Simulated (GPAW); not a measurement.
The system is TiSe2.

```
Se Ti
1.0
     3.53600    0.00000    0.00000
    -1.76800    3.06227    0.00000
     0.00000    0.00000    6.00400
Se Ti
2 1
Direct
  0.66667 0.33333 0.74480
  0.33333 0.66667 0.25520
  0.00000 0.00000 0.00000
```

| Property | Result |
| --- | --- |
| Program | GPAW 26.7.0 |
| Task | relaxation of cell and atoms |
| Functional | PBE |
| Potentials or basis | GPAW PAW data sets (gpaw-data 1.2.1) |
| Cutoff | 600 eV |
| Basis | pw |
| k mesh | 6 × 6 × 3 |
| Occupations | fermi-dirac, width 0.05 eV |
| Spin | no spin polarisation |

At the start: pressure 1.4 GPa; volume 21.67 Å³/atom.

Problem. Where does the relaxation end?

Solution. Over 12 steps the energy falls by 12.7 meV/atom and the volume is 23.59 Å³/atom (+8.8 %); space group P-3m1 (No. 164, to 0.05 Å).

Step by step:
```tsv
step	energy change (eV)	largest force (eV/Å)	pressure (GPa)	volume (Å³)
1	0.0000	0.1253	1.44	65.01
2	-0.0027	0.0708	1.11	65.19
3	-0.0078	0.1035	0.07	65.84
4	-0.0085	0.1166	-0.02	65.94
5	-0.0168	0.1898	-0.57	67.10
6	-0.0268	0.1958	-0.71	68.51
7	-0.0362	0.1088	-0.32	70.38
8	-0.0376	0.0410	0.01	70.70
9	-0.0378	0.0137	0.13	70.72
10	-0.0377	0.0013	0.17	70.69
11	-0.0378	0.0094	0.15	70.67
12	-0.0380	0.0095	0.09	70.76
```

Final structure:
```yaml
crystal:
  lattice:
    - [3.53125, 0.00000, 0.00000]
    - [-1.76563, 3.05815, 0.00000]
    - [0.00000, 0.00000, 6.55246]
  atoms:
    - { symbol: Se, position: [0.66667, 0.33333, 0.76278] }
    - { symbol: Se, position: [0.33333, 0.66667, 0.23722] }
    - { symbol: Ti, position: [0.00000, 0.00000, 0.00000] }
```

Caveat: the real-space grid changes only in steps as the cell moves; this functional lacks dispersion, which binds the layers, so the pressure and a relaxed spacing across them are unreliable.

Time and hardware: the PBE cell relaxation behind this (3 atoms in its input) took 2.5 min on one thread of Intel Xeon Platinum 8488C (Sapphire Rapids). The host was shared with other jobs.
